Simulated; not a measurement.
Debugging relaxations under a series of pressures of CsHgBr3, space group Pm-3m (unnamed code through its Python package).

The cells in order, each with its output:

**Cell 1**
```python
import warnings

import dft as az
import numpy as np

def edges_and_angles(cell):
    cell = np.asarray(cell)
    a, b, c = np.linalg.norm(cell, axis=1)
    cosines = cell[1] @ cell[2] / (b * c), cell[0] @ cell[2] / (a * c), cell[0] @ cell[1] / (a * b)
    return (a, b, c, *np.degrees(np.arccos(cosines)))
```

**Cell 2**
```python
warnings.simplefilter("ignore", az.DeckWarning)
```

**Cell 3**
```python
crystal = (
    az.Lattice.from_parameters(5.77, 5.77, 5.77, alpha=90.0, beta=90.0, gamma=90.0)
    .atom("Cs", [0.0, 0.0, 0.0])
    .atom("Hg", [0.5, 0.5, 0.5])
    .atom("Br", [0.0, 0.5, 0.5])
    .atom("Br", [0.5, 0.0, 0.5])
    .atom("Br", [0.5, 0.5, 0.0])
)
```

**Cell 4**
```python
len(crystal.resolved().sites)
```
Output:
```text
5
```

**Cell 5**
```python
model = (
    crystal.calculation()
    .functional(az.Functional.PBESOL)
    .basis(380)
    .kpoints(length=13)
    .occupations("fixed")
    .mixing("msr1")
    .scf(max_iterations=60, extra_bands=2)
)

# H = F + PV, with 1 GPa A^3 = 1/160.21766 eV
rows = []
for pressure in [0, 5, 10, 20]:
    outcome = model.relax(cell=True, pressure=pressure, force_tolerance=0.05).run(threads=1)
    cell = outcome.lattice.cell_ang
    n_atoms = len(outcome.lattice.sites)
    volume = abs(np.linalg.det(cell)) / n_atoms
    enthalpy = outcome.report["free_energy_ev"] / n_atoms + pressure * volume / 160.21766
    rows.append((pressure, volume, enthalpy, *edges_and_angles(cell)))
    print(f"{pressure} GPa done: {volume:.4f} A^3/atom")
```
Output:
```text
RunWarning: iter 1: σ=0 fill of 25 bands saw a band overlap (occupied 2.8939 eV > unoccupied 2.1553 eV) — on an unconverged iterate often a transient of an unconverged empty band; one that stands at the close is told there (band_overlap_at_count); if the run fails to converge, the spectrum is likely genuinely metallic at σ=0 — use a smearing of finite width or the tetrahedron method (which not every kind of run takes: see the entry of scf.occupations.method in the input reference), with at least one empty band (raise scf.n_extra_bands, or leave it out; where the count is already the smallest k-point's plane-wave count, raise basis.ecutwfc first)
RunWarning: a fill by count may have filled part of one level: at k-index 0 the highest filled band, 2.986983 eV, and the lowest empty band, 2.986983 eV, stand 3.997e-15 eV apart, within the solve's uncertainty, 7.071e-6 eV. If they are one level, whatever splits it, however little, can move the result. A smearing (`scf.occupations.method` with a `width`) well over the split that the run's distortions make, where the deck can take one, can fill the level evenly. On an open shell (a free atom, a radical) an even fill, a smearing's or one that the run's symmetry operations hold, can lie tenths of an eV above a state that splits the level, and an energy difference taken against it is then off by as much. To look for that state on an open shell, re-run with `crystal.symmetry.detect: false`, without `crystal.symmetry.time_reversal: true` (on a non-collinear deck from a starting moment too), where the deck allows it, and compare the energies; that run can end on one of several states, or fail to converge. If the gap is true, a tighter SCF threshold (`scf.convergence.dr2_threshold`, or `saddle.dr2_threshold`, `phonons.dr2_threshold` by `fd` or `hamiltonian.hubbard.lr.dr2_threshold` where [...]
RunWarning: the bands overlap at the fill by count (25 filled at each k-point of a channel): the highest filled level, 4.123115 eV at k-index 3, stands 1.1361 eV over the lowest empty one, 2.986983 eV at k-index 0, so that a fill of the lowest levels lies lower and no gap is reported. A metal, or a carrier in a host's bands, wants a smearing of finite width or the tetrahedron method (`scf.occupations.method`). A defect's level that its images broaden is meant whole, and this fill is then the right one; a shifted mesh or single k-points narrow the overlap
0 GPa done: 34.8886 A^3/atom
Traceback (most recent call last):
  File "<cell 5>", line 14, in <module>
    outcome = model.relax(cell=True, pressure=pressure, force_tolerance=0.05).run(threads=1)
  ...
dft.NonConvergedError: did not converge after 60 iterations: dr2 = 5.45e-2 (threshold 5.00e-7), under the density mixer `msr1`; at k-index 0, counted from 0 in this SCF's own list of k-points, the highest band that the last eigensolve's fill by count filled, 4.850655 eV, and the lowest that it left empty, 4.850655 eV, lay 5.461e-11 eV apart, the closest at any k-point: where those lie closer than the levels still move from one iteration to the next, and no symmetry of the run holds them equal, such a fill need not settle, and opposed starting moments at zero total moment, or else a narrow smearing, may settle it (`scf.occupations.method`, Limitations, in the input reference); raise `scf.max_iter`, which need not help a stalled SCF, or adjust the mixing (`scf.mixing`) or, under a smearing, its width (`scf.occupations.width`, in either direction: another width is another result); this SCF holds its density and magnetisation to the symmetry operations that it keeps, and cannot end on a state that breaks one of them: if the state sought breaks one, re-run with `crystal.symmetry.detect: false`, without `crystal.symmetry.time_reversal: true`, on a non-collinear deck whose state [...]
The last result that the run could keep is in <dir> where next_state_free_energy_ev on a file's second line is a number, the run has left its state, where lower_state_in_no_save there is true it has gone on to a lower one that no save has, where lower_state_not_kept there is true it has shown a lower one that it does not keep, where withdrawn there is true it has taken that telling back, where relaxation_convergence_pending there is true the relaxation had not been seen to end on it, where checkpoint_pending there is true a resume need not go on from it, and where ended_on there is non_converged, with further_exchange_loops ahead (goes_on_to, as later_telling there has it, where it stands), the run gives no result, that one neither; one whose goes_on_to is unconverged_end is of a structure not shown to be relaxed.
```

What is wrong, and how is it mended?

The fault: fixed occupations, though the bands overlap at this level of theory. The change:

```diff
--- before
+++ after
@@
     .kpoints(length=13)
-    .occupations("fixed")
+    .occupations("fermi_dirac", width=0.1)
     .mixing("msr1")
```

Run as a notebook:

(earlier cells as before)

In [5]:
```python
model = (
    crystal.calculation()
    .functional(az.Functional.PBESOL)
    .basis(380)
    .kpoints(length=13)
    .occupations("fermi_dirac", width=0.1)
    .mixing("msr1")
    .scf(max_iterations=60, extra_bands=2)
)

# H = F + PV, with 1 GPa A^3 = 1/160.21766 eV
rows = []
for pressure in [0, 5, 10, 20]:
    outcome = model.relax(cell=True, pressure=pressure, force_tolerance=0.05).run(threads=1)
    cell = outcome.lattice.cell_ang
    n_atoms = len(outcome.lattice.sites)
    volume = abs(np.linalg.det(cell)) / n_atoms
    enthalpy = outcome.report["free_energy_ev"] / n_atoms + pressure * volume / 160.21766
    rows.append((pressure, volume, enthalpy, *edges_and_angles(cell)))
    print(f"{pressure} GPa done: {volume:.4f} A^3/atom")
```
```text
0 GPa done: 33.8924 A^3/atom
5 GPa done: 30.0193 A^3/atom
10 GPa done: 27.8101 A^3/atom
20 GPa done: 25.0600 A^3/atom
```

In [6]:
```python
print(" P (GPa)  V (A^3/atom)  H (eV/atom)     a       b       c")
for row in rows:
    print("{:8.1f} {:12.4f} {:14.5f} {:7.4f} {:7.4f} {:7.4f}".format(*row[:6]))
p, v = np.array([row[0] for row in rows], float), np.array([row[1] for row in rows])
print("mean bulk modulus between rows (GPa):", np.round(-np.diff(p) / np.diff(np.log(v)), 1))
```
```text
 P (GPa)  V (A^3/atom)  H (eV/atom)     a       b       c
     0.0      33.8924    -5493.70760  5.5338  5.5338  5.5338
     5.0      30.0193    -5492.71737  5.3144  5.3144  5.3144
    10.0      27.8101    -5491.81725  5.1807  5.1807  5.1807
    20.0      25.0600    -5490.17518  5.0040  5.0040  5.0040
mean bulk modulus between rows (GPa): [41.2 65.4 96. ]
```

What to keep in mind:
- The settings weren't tested for convergence.
- The cutoff lies under the one recommended for these potentials.
- Under the recommended cutoff a pressure can be off by several GPa, even in sign.
- At a fixed pressure a relaxation lowers the enthalpy F + PV, while F alone can rise.
- For a metal this mesh is far too coarse, so the numbers only illustrate the procedure.
- Spin-orbit coupling, which matters for elements this heavy, is left out.
- The structure is a deposited one; some such entries were measured under pressure or heat, so a shift against it needn't be the functional's error alone.
- Symmetry holds the cell in this phase, whether or not it is the stable one at each pressure.
- The script silences the warnings on its input, which a real study should read.
- Wall time of the script: 29 s on 1 thread of Arm Neoverse V2, on a shared host, peak memory 0.47 GiB.
